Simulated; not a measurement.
The system is GaAs.

```
As Ga
1.0
     3.99359    0.00000    0.00000
    -1.99680    3.45855    0.00000
     0.00000    0.00000    6.58611
As Ga
2 2
Direct
  0.66667 0.33333 0.87402
  0.33333 0.66667 0.37402
  0.66667 0.33333 0.49998
  0.33333 0.66667 0.99998
```

Measurements of this composition are mostly on another form, of space group No. 216.

```yaml
Program: an electronic-structure code
Task: relaxation of cell and atoms
Functional: RPBE
Potentials_or_basis: built-in PAW
Cutoff: "420 eV (not typed: the program's choice for these potentials)"
k_mesh: 8 × 8 × 4
Occupations: fermi-dirac, width 0.05 eV
Spin: no spin polarisation
```

At the start: volume 22.74 Å³/atom.

Q: Where does the relaxation end?

A: It ends after 5 steps and the volume is 24.44 Å³/atom (+7.5 %); space group P6_3mc (No. 186, to 0.05 Å).

Step by step:
| step | energy change (eV) | largest force (eV/Å) | volume (Å³) |
| --- | --- | --- | --- |
| 1 | 0.0000 | 0.0168 | 90.97 |
| 2 | -0.0880 | 0.0086 | 96.39 |
| 3 | -0.0911 | 0.0011 | 97.58 |
| 4 | -0.0912 | 0.0001 | 97.78 |
| 5 | -0.0926 | 0.0000 | 97.78 |

Final structure:
```
CELL_PARAMETERS angstrom
4.09268 0.00000 0.00000
-2.04634 3.54437 0.00000
0.00000 0.00000 6.74049
ATOMIC_POSITIONS crystal
As 0.66667 0.33333 0.87412
As 0.33333 0.66667 0.37412
Ga 0.66667 0.33333 0.49988
Ga 0.33333 0.66667 0.99988
```

Caveat: the plane-wave basis is chosen anew once the cell has moved, so the energies of steps on either side of that aren't comparable; the PAW data sets come from PBE, with cores solved anew for the run's functional, which leaves a small shift of forces and pressure.

The RPBE cell relaxation behind this (4 atoms in its input) took 20 s on 2 threads of Arm Neoverse V1, with a peak memory of 0.39 GiB. Command: `dft run input.yaml --threads 2 --pin off --max-ram 5632MiB --backend cpu --events-out ev --progress --plain --runs-dir out`. The host was shared with other jobs. The program was a development build.
